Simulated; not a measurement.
# LaAs under changes of volume

One of the cells (29.090 Å³/atom); the others are scaled copies at fixed shape and fractional positions:

```
La As
1.0
     0.00000    3.07550    3.07550
     3.07550    0.00000    3.07550
     3.07550    3.07550    0.00000
La As
1 1
Direct
  0.50000 0.50000 0.50000
  0.00000 0.00000 0.00000
```

```yaml
Program: an electronic-structure code
Functional: r2SCAN
Potentials_or_basis: all-electron LAPW, inner shells corrected to Dirac's equation
Cutoff: 156 eV (chosen from the basis error)
Basis_error_allowed: 0.002 eV/atom
k_mesh: 8 × 8 × 8
Occupations: fermi-dirac, width 0.05 eV
Spin: no spin polarisation
Hubbard_terms: La f U = 5 eV
```

```csv
volume (Å³/atom),energy over the lowest point (meV/atom),pressure (GPa)
27.345,?,?
27.927,37.03,5.9
28.508,18.92,4.1
29.090,7.07,2.4
29.672,0.96,0.9
30.254,0.00,-0.4
30.836,3.73,-1.6
```

Task: What does the run at 27.345 Å³/atom give?

Result: Energy over the lowest point 62.03 meV/atom; pressure 7.9 GPa.

Worked out: A Birch-Murnaghan fit of order 3 (a polynomial in V^(-2/3)) to the other rows has its minimum at 30.07 Å³/atom with B0 = V·E''(V) = 69 GPa and B' = 4.1. It gives 62.16 meV/atom at 27.345 Å³/atom, against the run's 62.03, and -dE/dV = 7.9 GPa, against 7.9.

Energies are extrapolated to zero smearing.

Caveats: U is the effective U less J, on atomic orbitals that reach past the spheres; U without spin polarisation on a metal has little footing; the U is typed as a test and isn't derived for this compound.

Run times: 7 timed runs behind this (r2SCAN+U single point; inputs of 2 atoms) took 5.2 to 5.9 s of wall time each (median 5.3 s), on 2 threads of Arm Neoverse V2. Launch command: `dft run input.yaml --threads 2 --pin off --max-ram 6144MiB --backend cpu --events-out ev --progress --plain --runs-dir out`. The hosts were shared, and the program was a development build.
